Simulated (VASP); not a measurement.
Set up this calculation in VASP 6.6.1, as the native input.

* Task: single point
* Functional: TB-mBJ
* Potentials or basis: VASP PAW PBE potentials, release 54 (Sb, Mg)
* Cutoff: 520 eV
* k mesh: 6 × 6 × 6
* Occupations: fermi-dirac, width 0.1 eV
* Spin: spin-orbit coupling, no magnetisation
* Further INCAR settings: ALGO = Normal; EDIFF = 1e-06; NBANDS = 19

The system is MgSb.

```
Sb Mg
1.0
     0.00000    2.97588    2.97588
     2.97588    0.00000    2.97588
     2.97588    2.97588    0.00000
Sb Mg
1 1
Direct
  0.50000 0.50000 0.50000
  0.00000 0.00000 0.00000
```

The cell comes from a database or a generator and needn't be the stable form of this composition.

One way to write it, as run:

POSCAR

```
MgSb
4.2085
    0.000000000000      0.707110847095      0.707110847095
    0.707110847095      0.000000000000      0.707110847095
    0.707110847095      0.707110847095      0.000000000000
Sb Mg
1 1
Direct
    0.5000000000      0.5000000000      0.5000000000
    0.0000000000      0.0000000000      0.0000000000
```

INCAR.step1

```
PREC = Accurate
ENCUT = 520
EDIFF = 1E-5
ISMEAR = -1
SIGMA = 0.1
LREAL = False
LASPH = True
NELM = 80
ALGO = Normal
ISIF = 2
LWAVE = True
MAGMOM = 0 0 0 0 0 0
LORBIT = 11
LSORBIT = True
GGA_COMPAT = False
NBANDS = 19
GGA = PE
```

INCAR.step2

```
PREC = Accurate
ENCUT = 520
EDIFF = 1E-6
ISMEAR = -1
SIGMA = 0.1
LREAL = False
LASPH = True
NELM = 80
ALGO = Normal
ISIF = 2
LWAVE = False
LCHARG = True
MAGMOM = 0 0 0 0 0 0
LORBIT = 11
LSORBIT = True
GGA_COMPAT = False
METAGGA = MBJ
LVHAR = True
NBANDS = 19
ISTART = 1
```

KPOINTS

```
regular mesh
0
Gamma
  6 6 6
```

Potentials or basis: VASP PAW PBE potentials, release 54 (Sb, Mg).

Run with:

```sh
$ cat potpaw_PBE.54/Sb/POTCAR potpaw_PBE.54/Mg/POTCAR > POTCAR
$ cp INCAR.step1 INCAR
$ mpirun -np 1 vasp_ncl > vasp.out
$ cp INCAR.step2 INCAR
$ mpirun -np 1 vasp_ncl > vasp.out
```

It gave:

```json
{"Valence electrons inside the program's atomic spheres": "Sb 2.47; Mg 0.28"}
```

Wall time 100 s on 1 thread of Intel(R) Xeon(R) 6975P-C (Granite Rapids), with other jobs on the host, peak memory 0.34 GiB.
